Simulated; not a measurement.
GaSe:

```
Se Ga
1.0
     3.74200    0.00000    0.00000
    -1.87100    3.24067    0.00000
     0.00000    0.00000   15.91900
Se Ga
4 4
Direct
  0.66667 0.33333 0.40000
  0.33333 0.66667 0.90000
  0.66667 0.33333 0.10000
  0.33333 0.66667 0.60000
  0.66667 0.33333 0.82300
  0.33333 0.66667 0.32300
  0.66667 0.33333 0.67700
  0.33333 0.66667 0.17700
```

Base run:

```yaml
Program: an electronic-structure code
Functional: PBEsol
Potentials_or_basis: built-in PAW
Cutoff: "420 eV (not typed: the program's choice for these potentials)"
k_mesh: 6 × 6 × 2
Occupations: fermi-dirac, width 0.05 eV
Spin: no spin polarisation
```

Its results: band gap on the k mesh 1.11 eV, direct; pressure 0.1 GPa; largest force 1.239 eV/Å.

After a change of settings the same cell gave: band gap on the k mesh 0.98 eV, direct; pressure -1.8 GPa; largest force 1.231 eV/Å. Which change was it?
A. functional from PBEsol to revPBE
B. functional from PBEsol to BLYP
C. functional from PBEsol to LDA
D. functional from PBEsol to RPBE

C.

LDA binds more tightly than PBEsol, so the same cell stands under less pressure.

Caveats: the PAW data sets come from PBE, with cores solved anew for the run's functional, which leaves a small shift of forces and pressure; forces of over 1 eV/Å show positions far from the minimum, so gaps and moduli don't describe the material at rest; this functional lacks dispersion, which binds the layers, so the pressure and a relaxed spacing across them are unreliable (some runs).

Wall-clock times with 8 atoms in the input: PBEsol band structure, 11 s; BLYP band structure, 11 s; RPBE band structure, 11 s; PBE band structure, 11 s; LDA band structure, 19 s; revPBE band structure, 20 s. They ran on 4 threads of Arm Neoverse V2. Each time covers all that its run computed. The hosts were shared with other jobs. The program was a development build.
